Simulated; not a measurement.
# Two runs on BaTiO₃

The cell is the one relaxed in the Materials Project (mp-5020), not relaxed further here; entries there can be hypothetical.

First run: DFT, r2SCAN, all-electron LAPW, scalar-relativistic.

Command: `dft run input.yaml --threads 2 --pin off --max-ram 6144MiB --backend cpu --events-out ev --progress --plain --runs-dir out` The run took about 110 s on 2 threads of a shared machine.

```yaml
crystal:
  lattice:
    - [2.8482561214, 1.6444414384, 2.3355603327]
    - [-2.8482561214, 1.6444414384, 2.3355603327]
    - [0.0, -3.2888828768, 2.3355603327]
  atoms:
    - { symbol: Ba, position: [0.00014604, 0.00014604, 0.00014604] }
    - { symbol: Ti, position: [0.51333771, 0.51333771, 0.51333771] }
    - { symbol: O, position: [0.48895031, 0.97971663, 0.48895031] }
    - { symbol: O, position: [0.48895031, 0.48895031, 0.97971663] }
    - { symbol: O, position: [0.97971663, 0.48895031, 0.48895031] }
kpoints:
  mp_grid: { grid: [6, 6, 6] }
  band_path:
    path:
      - [0.0, 0.0, 0.0]
      - [0.5, 0.5, 0.5]
      - [0.5028394821, 0.4971605179, 0.5]
      - [0.5, -0.4971605179, 0.4971605179]
      - [0.5, 0.0, 0.0]
      - [0.0, 0.0, 0.0]
      - [0.498580259, -0.498580259, 0.0]
      - [0.501419741, 0.0, 0.498580259]
      - [0.5, 0.0, 0.5]
    npoints: 14
scf:
  occupations: { method: fermi_dirac, width: 0.01 }
hamiltonian:
  xc: r2scan
  pseudopotentials: { kind: all_electron, lapw: { basis_error: 0.0005 } }
output:
  forces: true
  stress: true
  eigenvalues: true
  populations: true
  dos: { projected: true, de: 0.2, e_range: [-14, 8] }
```

Result: converged; pressure -1.85 GPa; largest force 0.187 eV/Å; gap on the k mesh 2.75 eV; 10 SCF iterations.

No spin–orbit coupling, which matters for the heavy atoms here.

A second run of a changed input logged this at its end:

```
Error: inconsistent input (magnetization.spin_polarized): false but per-atom `spin:`, `per_species`, `initial_magnetization`, `magnetic_field`, or `spin_locking` is set
```

What was wrong with the input?

A moment without spin polarisation, by this change (others could give a like log):
```diff
@@ -5,5 +5,5 @@
     - [0.0, -3.2888828768, 2.3355603327]
   atoms:
-    - { symbol: Ba, position: [0.00014604, 0.00014604, 0.00014604] }
+    - { symbol: Ba, position: [0.00014604, 0.00014604, 0.00014604], spin: 2.0 }
     - { symbol: Ti, position: [0.51333771, 0.51333771, 0.51333771] }
     - { symbol: O, position: [0.48895031, 0.97971663, 0.48895031] }
@@ -26,4 +26,5 @@
 scf:
   occupations: { method: fermi_dirac, width: 0.01 }
+  max_iter: 50
 hamiltonian:
   xc: r2scan
@@ -34,4 +35,3 @@
   eigenvalues: true
   populations: true
-  dos: { projected: true, de: 0.2, e_range: [-14, 8] }
```
